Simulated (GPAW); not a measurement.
Runs of GPAW 26.7.0 on MnS. The structure is cubic, space group Fm-3m (No. 225). Conventional cell: a = 5.209 Å, b = 5.209 Å, c = 5.209 Å, α = 90.00°, β = 90.00°, γ = 90.00°. Mn (site symmetry m-3m) has 6 S at 2.60 Å as nearest neighbours. S (site symmetry m-3m) has 6 Mn at 2.60 Å as nearest neighbours. 

```tsv
task	level	U	cell	smearing	eigensolver	optimizer	fmax	max steps	convergence	gap on the mesh (eV)	pressure (GPa)	moment (μB)	relaxed volume (Å³/atom)
relaxation of cell and atoms	BLYP+D3(BJ)	-	relaxed	fermi-dirac 0.05 eV	davidson	LBFGS	0.05 eV/Å	40	density=1e-05 forces=0.0001	none	-0.5	4.11	15.82
relaxation of cell and atoms	BLYP+D4	-	relaxed	fermi-dirac 0.05 eV	davidson	LBFGS	0.02 eV/Å	60	density=1e-05 forces=0.0001	none	-0.1	3.98	(c)
single point	PBEsol	-	as given	gaussian 0.1 eV	-	-	-	-	-	none	-7.2	(b)	-
density of states	PBEsol+U	Mn d U = 4.5 eV	volume scaled by 0.92	fermi-dirac 0.02 eV	-	-	-	-	-	0.20	11.3	(a)	-
```

Alike in all rows: potentials or basis PAW data sets generated in the run's folder for this functional, pw; spin collinear, ferromagnetic start; k mesh 9 × 9 × 9; cutoff (eV) 600.

Q: Estimate the missing entries.

A: (a) 5.00; (b) 4.66; (c) 15.32.

Caveats: a cell with one magnetic atom can't hold antiferromagnetic order, which such compounds often take; semilocal functionals often make such compounds metallic where correlation or magnetic order opens a gap, which also shifts bond lengths (some runs); each step starts from the last one's moments, so a moment once lost doesn't come back (some runs); the real-space grid changes only in steps as the cell moves (some runs); pairwise dispersion overbinds metals, which lowers pressure and volume (some runs); the volume moved by -10 % from the deposited cell, more than functionals usually miss (some runs); the volume moved by -13 % from the deposited cell, more than functionals usually miss (some runs).

A k mesh can miss the band edges.

A gap of «none» marks a metal or a gap under the smearing width.

Runs at the PBE level aren't shown here.

Time and hardware: 4 timed runs behind this (inputs of 2 atoms) needed 44 s to 13 min of wall time each, on one thread of Arm Neoverse V1. For example: PBEsol single point, 44 s; BLYP+D4 cell relaxation, 4.9 min; BLYP+D3(BJ) cell relaxation, 13 min. This isn't a like-for-like benchmark. The hosts were shared with other jobs, which can slow a run.
